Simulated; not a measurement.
**How much do the gradients of Cu2O with Sb replacing O depend on the method?**

Cell: a supercell of Cu2O (cuprite type, Pn-3m) built from a COD entry, with the ions relaxed around the defect (PBE).

Space group P-43m (No. 215); a = 8.5200 Å.

| site | Wyckoff | site symmetry | x | y | z |
| --- | --- | --- | --- | --- | --- |
| Cu1 | 4e | .3m | 0.1584 | 0.1584 | 0.1584 |
| Cu2 | 12i | ..m | 0.1229 | 0.1229 | 0.6291 |
| Cu4 | 12i | ..m | 0.1286 | 0.6170 | 0.6170 |
| Cu8 | 4e | .3m | 0.6253 | 0.6253 | 0.6253 |
| Sb | 1a | -43m | 0.0000 | 0.0000 | 0.0000 |
| O34 | 3d | -42.m | 0.0000 | 0.0000 | 0.5000 |
| O36 | 3c | -42.m | 0.0000 | 0.5000 | 0.5000 |
| O40 | 1b | -43m | 0.5000 | 0.5000 | 0.5000 |
| O41 | 4e | .3m | 0.2830 | 0.2830 | 0.2830 |
| O42 | 4e | .3m | 0.2501 | 0.2501 | 0.7499 |

One atom of each set is listed.

First run. Method: Kohn–Sham DFT, PBE, plane waves and PAW, scalar-relativistic, 420 eV cutoff, Γ-centred 2×2×2 k-points, Fermi–Dirac smearing 0.01 eV, cell charge -1.

| site | V_zz (10²¹ V/m²) | η |
| --- | --- | --- |
| Cu1 | -7.85 | 0.00 |
| Cu2 | -6.13 | 0.29 |
| Cu4 | -7.10 | 0.18 |
| Cu8 | -6.03 | 0.00 |
| Sb | 0.00 | – |
| O34 | -0.24 | 0.00 |
| O36 | -0.041 | 0.00 |
| O41 | -3.10 | 0.00 |
| O42 | -0.16 | 0.00 |

Second run. The same atoms and settings, except that the functional is r2SCAN and the cutoff is 500 eV.

(1) What does the second run give?

## Answers

(1) 

```
site    V_zz     η  change of V_zz
 Cu1  -10.04  0.00           -2.19
 Cu2   -8.67  0.22           -2.54
 Cu4   -9.79  0.13           -2.69
 Cu8   -8.70  0.00           -2.67
  Sb    0.00     –            0.00
 O34   -0.26  0.00           -0.02
 O36   -0.13  0.00           -0.09
 O41   -3.10  0.00            0.00
 O42   -0.22  0.00           -0.06
```

The largest change of V_zz is on Cu4, from -7.10 to -9.79. In per cent, |V_zz| changes by +28 to +44 on Cu, 0 on O (all sites that start above 0.5). Other sites without a gradient aren't listed.

The defect repeats with the cell of 48 atoms, so it feels its images: sites between two images don't show the values beside a lone defect, and zeros or small values of η there can come from the images' arrangement. Cu carries a gradient in the pure host already, so the values there aren't the defect's effect alone. The relaxation keeps the site symmetry -43m of the start, so the impurity can't leave its site; a start off the site could end lower. A uniform background compensates the cell's charge. Semilocal functionals underestimate gradients at Cu(I) with two or three neighbours, in Cu₂O by a fifth to nearly a half. Without spin–orbit coupling (the program notes it for Sb) the gradients can shift by some per cent, and by up to a factor of two, as the program warns.
For the first run: With a gap of 0.7 eV on this mesh, small gradients can still move by 0.1 × 10²¹ V/m² or more as the k-mesh gets denser. The cell keeps the host's lattice, where the PBE pressure is 10 GPa (in a charged cell this depends on the convention for the mean potential).
For the second run: With a gap of 0.9 eV on this mesh, small gradients can still move by 0.1 × 10²¹ V/m² or more as the k-mesh gets denser. The cell keeps the host's lattice, where the r2SCAN pressure is 5 GPa (in a charged cell this depends on the convention for the mean potential).

Cost: of two timed runs behind this (inputs of 48 atoms), the shorter took 59 s of wall time and the longer 2.6 min, on 4 threads of Intel Xeon Platinum 8375C (Ice Lake). Launch command: `dft run input.yaml --threads 4 --pin off --max-ram 8192MiB --backend cpu --events-out ev --progress --plain --runs-dir out`. The machines were shared, and the program was a development build.
